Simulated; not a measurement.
# NbCu3Te4: one candidate structure

Where does NbCu3Te4 go from the start given, structure listed in a database for this formula (P-43m, No. 215)?

Method: DFT PBEsol, scalar-relativistic, plane waves, PAW.

**1. The system as given**

Symmetry: P-43m, No. 215, cubic system. Conventional cell: a = 5.972 Å, b = 5.972 Å, c = 5.972 Å, α = 90.00°, β = 90.00°, γ = 90.00°. Around Nb (site symmetry -43m) lie 4 Te at 2.65 Å and 6 Cu at 2.99 Å. Cu (site symmetry -42m) is surrounded by 4 Te at 2.61 Å and 2 Nb at 2.99 Å. Te (site symmetry 3m) is surrounded by 3 Cu at 2.61 Å and 1 Nb at 2.65 Å.

Coordinates:

```cif
data_structure
_symmetry_space_group_name_H-M 'P-43m'
_symmetry_Int_Tables_number 215
_cell_length_a 5.9719
_cell_length_b 5.9719
_cell_length_c 5.9719
_cell_angle_alpha 90.000
_cell_angle_beta 90.000
_cell_angle_gamma 90.000
_cell_volume 212.98
loop_
_atom_site_label
_atom_site_type_symbol
_atom_site_symmetry_multiplicity
_atom_site_Wyckoff_symbol
_atom_site_fract_x
_atom_site_fract_y
_atom_site_fract_z
_atom_site_occupancy
Nb1 Nb 1 a 0.00000 0.00000 0.00000 1
Cu1 Cu 3 d 0.00000 0.00000 0.50000 1
Te1 Te 4 e 0.74351 0.74351 0.25649 1
```

**2. Probe: one point at the start**

Contents of input.yaml:

```yaml
crystal:
  lattice:
    - [5.97188355, 0.0, 0.0]
    - [0.0, 5.97188355, 0.0]
    - [0.0, 0.0, 5.97188355]
  atoms:
    - { symbol: Nb, position: [0.0, 0.0, 0.0] }
    - { symbol: Cu, position: [0.0, 0.0, 0.5] }
    - { symbol: Cu, position: [0.0, 0.5, 0.0] }
    - { symbol: Cu, position: [0.5, 0.0, 0.0] }
    - { symbol: Te, position: [0.74351228, 0.74351228, 0.25648772] }
    - { symbol: Te, position: [0.74351228, 0.25648772, 0.74351228] }
    - { symbol: Te, position: [0.25648772, 0.74351228, 0.74351228] }
    - { symbol: Te, position: [0.25648772, 0.25648772, 0.25648772] }
basis:
  ecutwfc: 420
kpoints:
  mp_grid: { grid: [4, 4, 4] }
hamiltonian:
  xc: pbesol
scf:
  occupations: { method: gaussian, width: 0.1 }
  lower_state_search: "off"
output:
  forces: true
  stress: true
  eigenvalues: true
```

Command:

```console
$ dft run input.yaml --threads 1 --pin off --max-ram 2560MiB --backend cpu --events-out ev --progress --plain --runs-dir out
```

Standard output, cut to the lines that bear on the results:

```text
[...]
SCF converged after 9 iterations
Free energy (F): -51869.705724 eV
[...]
E sigma→0 (E₀):  -51869.705724 eV
Fermi energy:    9.359302 eV
[...]
--- Forces (eV/Å), atoms counted from 1 ---
  atom   1  Nb    -0.00000000     0.00000000    -0.00000000
  atom   2  Cu     0.00000000    -0.00000000     0.00000000
  atom   3  Cu     0.00000000    -0.00000000     0.00000000
  atom   4  Cu     0.00000000     0.00000000    -0.00000000
  atom   5  Te     0.06570587     0.06570587    -0.06570587
  atom   6  Te     0.06570587    -0.06570587     0.06570587
  atom   7  Te    -0.06570587     0.06570587     0.06570587
  atom   8  Te    -0.06570587    -0.06570587    -0.06570587
[...]
--- Stress (GPa, compression-positive) ---
       -2.168984      -0.000000       0.000000
        0.000000      -2.168984      -0.000000
        0.000000      -0.000000      -2.168984
  P = ⅓ Tr σ = -2.1690 GPa (-21.690 kbar)
--- Band table (eV; the first three rows and the last of 10) ---
[...]
```

It took 19 s on 1 thread of Arm Neoverse V1, shared host; peak memory 0.48 GiB.

From the probe: pressure -2.2 GPa, largest force 0.11 eV/Å, gap on this mesh 0.94 eV. By this gap the next run takes a mesh of 6×6×6 and a smearing of 0.02 eV.

**3. The relaxation**

input.yaml: that of step 2 with these lines changed.

```diff
@@ -17,3 +17,3 @@
 kpoints:
-  mp_grid: { grid: [4, 4, 4] }
+  mp_grid: { grid: [6, 6, 6] }
 hamiltonian:
@@ -21,4 +21,3 @@
 scf:
-  occupations: { method: gaussian, width: 0.1 }
-  lower_state_search: "off"
+  occupations: { method: gaussian, width: 0.02 }
 output:
@@ -27 +26,6 @@
   eigenvalues: true
+relax:
+  adjacent_minimum: "off"
+  f_tol: 0.01
+  max_steps: 80
+  cell: { stress_tol: 0.05 }
```

Command:

```console
$ dft run input.yaml --threads 1 --pin off --max-ram 2560MiB --backend cpu --events-out ev --progress --plain --runs-dir out
```

Standard output:

```text
Warning: RAYON_NUM_THREADS=1 ignored (pool sized by the plan → 1); use --threads N
Engine: dft, aarch64-unknown-linux-gnu
Pseudopotentials: kind: paw
Pseudopotential: Nb, paw, valence charge 13, recommended cutoff 420 eV (normal), Nb.paw
Pseudopotential: Cu, paw, valence charge 19, recommended cutoff 420 eV (normal), Cu.paw
Pseudopotential: Te, paw, valence charge 16, recommended cutoff 420 eV (normal), Te.paw
Functional definition: PBEsol
  exchange = pbesol_x
  correlation = pbesol_c
Crystal: 8 atoms, lattice volume = 212.978 Å³
Basis set: ecut = 420 eV, 4139 PW (Γ), exchange–correlation on 80×80×80 points (8 copies of the dense FFT grid, shifted against one another)
Bands: 81, of which v1, the nominal top of the filled ones, is band 67 counted from 1 (66 counted from 0)
Symmetry: 24 space group operations
Space group: P-43m (ITA 215), of the structure as read, at distance tolerance 6.0e-5 Å
k-points: 20 of 216 (time reversal used)
Non-local potential: Nb, projectors of the file, l = 0: 3, l = 1: 2, l = 2: 2, l = 3: 1
Non-local potential: Cu, projectors of the file, l = 0: 3, l = 1: 2, l = 2: 3, l = 3: 1
Non-local potential: Te, projectors of the file, l = 0: 2, l = 1: 2, l = 2: 2, l = 3: 2
PAW form: soft (Blöchl's): semilocal exchange-correlation on the pseudo side does not see the compensation charge
PAW frozen core: Nb, regenerated for the run's functional, and the local potential with it (the file was generated under x = pbe(κ = 0.804, μ = 0.2195149727645171), c = pbe(β = 0.06672455060314922))
PAW frozen core: Cu, regenerated for the run's functional, and the local potential with it (the file was generated under x = pbe(κ = 0.804, μ = 0.2195149727645171), c = pbe(β = 0.06672455060314922))
PAW frozen core: Te, regenerated for the run's functional, and the local potential with it (the file was generated under x = pbe(κ = 0.804, μ = 0.2195149727645171), c = pbe(β = 0.06672455060314922))
PAW one-centre angular grid: Nb, 590 points (default); XC on 64 Gauss nodes
PAW one-centre angular grid: Cu, 590 points (default); XC on 64 Gauss nodes
PAW one-centre angular grid: Te, 590 points (default); XC on 64 Gauss nodes
Initial density: superposition of atomic densities (neutral atoms: chi_scale 0, normalization atom), corrected by the library's trained network
Initial wavefunctions: pseudopotential atomic-orbital guess
Functional: x = pbesol(κ = 0.804, μ = 0.12345679012345678), c = pbesol(β = 0.046)
SCF iter   1: F=—  HF=-51869.724034 eV  |F-HF|=—  |Δ(HF+E_count)|=         —  Δρ=8.25e-3  dr2=8.76e-2  ethr=1.77e-3  ⟨swp⟩=6.2  Hψ=6190  notcnv=0  defer=5
preconditioner: auto → Resta (q_TF=auto, 2.526 Å⁻¹)  ε∞=7.8  [insulator: Δε(μ)=0.953 eV  Ē_g=7.668 eV  σ=0.020 eV  W_gap=1.00  n_scr=56 (ndim 8)  ℏωp=20.0 eV  f_vac=0.126  D(μ)=0.00/eV (n_scr^D=0)  ε∞_Penn≈7.8]
SCF iter   2: F=—  HF=-51869.726499 eV  |F-HF|=—  |Δ(HF+E_count)|=   2.47e-3  Δρ=8.02e-3  dr2=9.54e-2  ethr=6.54e-5  ⟨swp⟩=2.6  Hψ=3344  notcnv=0  defer=179
SCF iter   3: F=—  HF=-51869.707123 eV  |F-HF|=—  |Δ(HF+E_count)|=   1.94e-2  Δρ=2.08e-3  dr2=9.17e-3  ethr=6.54e-5  ⟨swp⟩=2.0  Hψ=2057  notcnv=0  defer=179
SCF iter   4: F=—  HF=-51869.706435 eV  |F-HF|=—  |Δ(HF+E_count)|=   6.88e-4  Δρ=7.46e-4  dr2=1.17e-3  ethr=6.84e-6  ⟨swp⟩=2.0  Hψ=2023  notcnv=0  defer=179
SCF iter   5: F=—  HF=-51869.706496 eV  |F-HF|=—  |Δ(HF+E_count)|=   6.12e-5  Δρ=2.36e-4  dr2=1.47e-4  ethr=8.75e-7  ⟨swp⟩=2.0  Hψ=1982  notcnv=0  defer=179
SCF iter   6: F=—  HF=-51869.706568 eV  |F-HF|=—  |Δ(HF+E_count)|=   7.14e-5  Δρ=1.09e-4  dr2=2.50e-5  ethr=1.10e-7  ⟨swp⟩=2.0  Hψ=2054  notcnv=0  defer=179
SCF iter   7: F=—  HF=-51869.706532 eV  |F-HF|=—  |Δ(HF+E_count)|=   3.58e-5  Δρ=5.55e-5  dr2=5.56e-6  ethr=1.87e-8  ⟨swp⟩=2.0  Hψ=2013  notcnv=0  defer=179
SCF iter   8: F=—  HF=-51869.706532 eV  |F-HF|=—  |Δ(HF+E_count)|=   5.52e-7  Δρ=1.15e-5  dr2=2.61e-7  ethr=4.15e-9  ⟨swp⟩=2.0  Hψ=1981  notcnv=0  defer=179
SCF iter   9: F=-51869.706532 eV  HF=-51869.706532 eV  |F-HF|=4.95e-10  |Δ(HF+E_count)|=   8.65e-9  Δρ=6.20e-6  dr2=6.19e-8  ethr=7.46e-11  ⟨swp⟩=10.5  Hψ=7161  notcnv=0
SCF 1 converged in 9 iterations: F = -51869.706532 eV  dr2 = 6.19e-8
relax step   1: F+E_penalty+E_count = -51869.70653230 eV  Δ(F+E_penalty+E_count) = +0.000e0 eV  max|allowed force component| = 6.575e-2 eV/Å  Δτ_max = 0.0000 Å  P = -2.170 GPa  Ω = 212.978 Å³  (9 SCF iters, dr2 threshold 1.00e-7 eV, accepted)
[... 17 lines left out ...]
relax step   2: F+E_penalty+E_count = -51869.77343981 eV  Δ(F+E_penalty+E_count) = -6.691e-2 eV  max|allowed force component| = 3.286e-3 eV/Å  Δτ_max = 0.0684 Å  P = +0.939 GPa  Ω = 196.166 Å³  energy of the carried Pulay correction = +3.974e-3 eV  (10 SCF iters, dr2 threshold 8.00e-7 eV, accepted)
[... 12 lines left out ...]
relax step   3: F+E_penalty+E_count = -51869.78495071 eV  Δ(F+E_penalty+E_count) = -1.151e-2 eV  max|allowed force component| = 1.779e-2 eV/Å  Δτ_max = 0.0274 Å  P = -0.031 GPa  Ω = 201.540 Å³  energy of the carried Pulay correction = +2.668e-3 eV  (8 SCF iters, dr2 threshold 8.00e-7 eV, accepted)
[... 12 lines left out ...]
relax step   4: F+E_penalty+E_count = -51869.78545122 eV  Δ(F+E_penalty+E_count) = -5.005e-4 eV  max|allowed force component| = 9.780e-3 eV/Å  Δτ_max = 0.0064 Å  P = -0.059 GPa  Ω = 200.913 Å³  energy of the carried Pulay correction = +2.819e-3 eV  (8 SCF iters, dr2 threshold 1.98e-8 eV, accepted)
[... 10 lines left out ...]
relax step   5: F+E_penalty+E_count = -51869.78550450 eV  Δ(F+E_penalty+E_count) = -5.328e-5 eV  max|allowed force component| = 7.341e-5 eV/Å  Δτ_max = 0.0010 Å  P = -0.000 GPa  Ω = 200.867 Å³  energy of the carried Pulay correction = +2.830e-3 eV  (6 SCF iters, dr2 threshold 8.58e-9 eV, accepted)
[... 12 lines left out ...]
relax step   6: F+E_penalty+E_count = -51869.78247811 eV  Δ(F+E_penalty+E_count) = +3.026e-3 eV  max|allowed force component| = 4.184e-5 eV/Å  Δτ_max = 0.0000 Å  P = +0.003 GPa  Ω = 200.867 Å³  stress off target by 3.17e-3 GPa  SCF on the basis re-selected at this cell (its energy is not comparable with the rows above)  (8 SCF iters)
basis re-selected at this cell: Δ(F+E_penalty+E_count) = +3.026e-3 eV, ΔP = +0.004 GPa vs the last step (what re-selecting the basis moved, of the pressure what is left beyond the Pulay correction that the steps carried, after the strain that the cell walked since its last selection, with what the two solves' SCF thresholds leave and, on support functions, any second-order correction that the steps lacked; it is no measure of the basis error at this ecutwfc). This SCF's stress stands 3.17e-3 GPa from its target on what of the cell is left free (relax.cell.stress_tol is 5.00e-2 GPa) and its largest allowed force component is 4.18e-5 eV/Å (relax.f_tol is 1.00e-2 eV/Å): within both
SCF converged after 8 iterations
Free energy (F): -51869.782478 eV
Harris-Foulkes:  -51869.782478 eV  (|F-HF|=7.28e-12)
Internal energy: -51869.782478 eV  (E = F + TS)
E sigma→0 (E₀):  -51869.782478 eV
Fermi energy:    10.201915 eV
--- Per-component energies (eV) ---
  E_band       = -2609.240499
  E_kinetic    = 2020.640855
  E_local      = -23955.066409  (includes V_loc(G=0)·N_el)
  E_nonlocal   = 76.697671
  E_hartree    = 11609.967389
  E_xc         = -933.757858
  E_vxc        = -973.769023  (∫ρ·V_xc dr)
  E_paw        = -26246.662272  (= ΣΔE_a)
  E_vpaw       = -2997.678664  (= ΣTr[D̂ρ^β])
  E_aug_tail   = 0.000061  (compensation charges beyond the density's cutoff)
  E_ewald      = -14443.908492
  E_core_change = 2.306576  (= ΣΔE_core)
  E_smearing   = -0.000000  (= −TS)
  E_closure    = 0.000000  (closes the sum)
  Σ components = -51869.782478   (vs F -51869.782478, Δ=0.00e0)
--- Forces (eV/Å), atoms counted from 1 ---
  atom   1  Nb     0.00000000     0.00000000     0.00000000
  atom   2  Cu    -0.00000000     0.00000000    -0.00000000
  atom   3  Cu    -0.00000000     0.00000000     0.00000000
  atom   4  Cu    -0.00000000     0.00000000     0.00000000
  atom   5  Te     0.00004184     0.00004184    -0.00004184
  atom   6  Te     0.00004184    -0.00004184     0.00004184
  atom   7  Te    -0.00004184     0.00004184     0.00004184
  atom   8  Te    -0.00004184    -0.00004184    -0.00004184
  max |Σ_I F_I| component: 9.20e-17 eV/Å
--- Stress (GPa, compression-positive) ---
        0.003168      -0.000000      -0.000000
       -0.000000       0.003168       0.000000
       -0.000000       0.000000       0.003168
  P = ⅓ Tr σ = 0.0032 GPa (0.032 kbar)
--- Band table (eV; the first three rows and the last of 20) ---
  k-point 0: bands = ["-102.3053", "-102.3053", "-102.3052", "-59.8598", "-59.8598", "-59.8598", "-59.8276", "-59.8276", "-59.8276", "-59.8276", "-59.8276", "-59.8276", "-45.2348", "-26.7336", "-26.7336", "-26.7319", "-26.7319", "-26.7319", "-26.7293", "-26.7293", "-26.7293", "-26.7160", "-26.7160", "-26.7160", "-26.7077", "-26.6989", "-26.6989", "-26.6989", "-26.6986", "-26.6986", "-26.6960", "-26.6960", "-26.6960", "-21.3772", "-21.3772", "-21.3772", "-2.4520", "-1.0251", "-1.0251", "-1.0251", "4.3034", "4.3034", "4.9293", "6.1679", "6.1679", "6.1679", "6.6591", "6.6591", "6.6591", "6.7258", "6.7258", "6.8743", "6.8743", "6.8743", "7.2915", "7.2915", "7.2985", "7.6352", "7.9126", "7.9126", "7.9126", "8.1243", "8.1243", "8.1243", "9.4050", "9.4050", "9.4050", "10.9340", "10.9340", "11.2857", "11.2857", "11.2857", "12.4023", "13.7380", "13.7380", "14.4129", "14.8169", "14.8169", "14.8169", "15.4049", "15.4049"]
[... 3 lines left out ...]
--- Relaxed structure (5 steps of the walk, 5 accepted, 1 SCFs on fresh bases) ---
  F+E_penalty+E_count = -51869.78247811 eV   max|allowed force component| = 4.184e-5 eV/Å   (the final SCF, on the basis selected at the relaxed cell)
  cell:  # Å, volume = 200.8667 Å³
    - [5.856470898295549, 1.2759285881565438e-33, 2.246918268451775e-34]
    - [2.1104982307243457e-33, 5.856470898295549, 6.804952470168234e-33]
    - [-2.632104257329222e-33, 7.045693713216637e-33, 5.856470898295549]
  atoms:
    - { symbol: Nb, position: [3.1771446746472503e-20, 1.3616334319916998e-19, -8.169800591950209e-20] }
    - { symbol: Cu, position: [3.177144674647351e-20, 1.3616334319917005e-19, 0.5] }
    - { symbol: Cu, position: [3.177144674647356e-20, 0.5, -8.169800591950224e-20] }
    - { symbol: Cu, position: [0.5, 1.3616334319916996e-19, -8.169800591950188e-20] }
    - { symbol: Te, position: [0.7390226868397399, 0.7390226868397399, 0.26097731316026007] }
    - { symbol: Te, position: [0.7390226868397399, 0.26097731316026007, 0.7390226868397399] }
    - { symbol: Te, position: [0.26097731316026007, 0.7390226868397399, 0.7390226868397399] }
    - { symbol: Te, position: [0.26097731316026007, 0.26097731316026007, 0.26097731316026007] }
```

Run time: 4.4 min. Hardware: 1 thread of Arm Neoverse V1, shared host; peak memory 0.59 GiB.

Step by step:

```
step  E - E(step 1) (eV/cell)  largest force component (eV/Å)  pressure (GPa)  volume (Å³)
   1                   0.0000                          0.0657           -2.17       212.98
   2                  -0.0669                          0.0033            0.94       196.17
   3                  -0.0784                          0.0178           -0.03       201.54
   4                  -0.0789                          0.0098           -0.06       200.91
   5                  -0.0790                          0.0001            0.00       200.87
   6                  -0.0759                          0.0000            0.00       200.87
```

Step 1 is the start. Step 6 repeats the geometry before it on a plane-wave basis chosen anew for that cell, so its energy need not be comparable with the rows above.

|  | before | after | change |
| --- | --- | --- | --- |
| a (Å) | 5.972 | 5.856 | -1.9 % |
| b (Å) | 5.972 | 5.856 | -1.9 % |
| c (Å) | 5.972 | 5.856 | -1.9 % |
| volume (Å³/atom) | 26.62 | 25.11 | -5.7 % |
| shortest distance (Å) | 2.609 | 2.575 | -1.3 % |
| space group (0.01 Å) | P-43m | P-43m | same |

Forces and stress were held to the start's 24 operations: a distortion of lower symmetry was not tested.

**4. Results**

Formation energies count from the elements, computed with the same settings in runs not shown here.

```
                          quantity                                                                      value
                              cell  a = 5.856 Å, b = 5.856 Å, c = 5.856 Å, α = 90.00°, β = 90.00°, γ = 90.00°
                       space group                                                            P-43m (No. 215)
                            volume                                                              25.11 Å³/atom
                   gap on the mesh                                                                    0.88 eV
formation energy from the elements                                                             -0.245 eV/atom
```

The space group stayed P-43m, and from the first guess the volume went from 26.62 to 25.11 Å³/atom. With -0.25 eV/atom it lies under the elements, which doesn't yet make it stable against other compounds of them. These runs have no spin-orbit coupling; with Te it would split and shift bands.

These are semilocal Kohn-Sham gaps, which aren't the measured quantity. Such gaps usually fall short of the measured ones; spin-orbit coupling, left out here, narrows gaps with Te, so the two errors partly cancel.
